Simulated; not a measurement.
A plane-wave DFT run (scalar-relativistic PAW potentials unless the input names others): input and command.

```yaml
crystal:
  lattice:
    - [4.8271903452, -4.8271903452, 0.0]
    - [4.8271903452, 4.8271903452, 0.0]
    - [-4.8271903452, 0.0, 6.4763045089]
  atoms:
    - { symbol: Cu, position: [0.1249719189, 0.6254161441, 0.2503626158], spin: 2.0 }
    - { symbol: Sn, position: [0.3717695447, 0.8722691892, 0.7440196048] }
    - { symbol: Sn, position: [0.624978264, 0.1254302211, 0.2503745159] }
    - { symbol: Sn, position: [0.8781371181, 0.3786191202, 0.75672456] }
    - { symbol: Sn, position: [0.4990623315, 0.499530685, -0.0014921668] }
    - { symbol: Sn, position: [0.7509152407, 0.7513499717, 0.5022262557] }
    - { symbol: Sn, position: [0.003038661, 0.003478161, 0.0064952325] }
    - { symbol: Sn, position: [0.2469032314, 0.2473859413, 0.4942469707] }
    - { symbol: O, position: [0.8178810166, 0.6254305707, 0.2503663737] }
    - { symbol: O, position: [0.0692208822, 0.877809, 0.7551487663] }
    - { symbol: O, position: [0.3204241567, 0.1254375436, 0.2503738276] }
    - { symbol: O, position: [0.5644455752, 0.3730521779, 0.7455834787] }
    - { symbol: O, position: [0.4320825149, 0.6254269645, 0.2503652973] }
    - { symbol: O, position: [0.6854801724, 0.8778040706, 0.7551384367] }
    - { symbol: O, position: [0.9295312763, 0.1254329741, 0.2503688628] }
    - { symbol: O, position: [0.180715213, 0.3730640991, 0.745603164] }
    - { symbol: O, position: [0.0086148313, 0.3245301779, 0.0176291789] }
    - { symbol: O, position: [0.2413458491, 0.5572816539, 0.4830940547] }
    - { symbol: O, position: [0.4978462636, 0.8054056107, -0.0038863634] }
    - { symbol: O, position: [0.7521043406, 0.0596417602, 0.5046267167] }
    - { symbol: O, position: [0.008623903, 0.6935843273, 0.0176469621] }
    - { symbol: O, position: [0.2413471989, 0.9263204943, 0.4830933848] }
    - { symbol: O, position: [0.4978535087, 0.1912377525, -0.0038780326] }
    - { symbol: O, position: [0.7521016204, 0.4454701906, 0.5046230942] }
  host:
    lattice:
      - [4.8271903452, 0.0, 0.0]
      - [0.0, 4.8271903452, 0.0]
      - [0.0, 0.0, 3.2381522545]
    atoms:
      - { symbol: Sn, position: [0.5, 0.5, 0.5] }
      - { symbol: Sn, position: [0.0, 0.0, 0.0] }
      - { symbol: O, position: [0.1934234766, 0.8065765234, 0.5] }
      - { symbol: O, position: [0.8065765234, 0.1934234766, 0.5] }
      - { symbol: O, position: [0.3065765234, 0.3065765234, 0.0] }
      - { symbol: O, position: [0.6934234766, 0.6934234766, 0.0] }
total_charge: 1
basis:
  ecutwfc: 420
  xc_grid: 2
kpoints:
  mp_grid: { grid: [3, 3, 3], shift: [0.0, 0.0, 0.0] }
hamiltonian:
  xc: pbe
scf:
  occupations: { method: gaussian, width: 0.01 }
  max_iter: "yes please"
output:
  forces: true
  eigenvalues: true
magnetization:
  spin_polarized: true
```

```bash
dft run input.yaml --threads 4 --pin off --max-ram 10240MiB --backend cpu --events-out ev --progress --plain --runs-dir out
```

**Question.** What will the program do with this input?

**Answer.** The program refuses it, because of a value of the wrong type (scf.max_iter: not typed → "yes please"). Without that key it is accepted.

Abridged log:
```
Error: YAML parse error: error: line 53 column 13: invalid u64
  --> <input>:53:13
   |
51 | scf:
52 |   occupations: { method: gaussian, width: 0.01 }
53 |   max_iter: "yes please"
   |             ^ invalid u64
54 | output:
55 |   forces: true
   |
```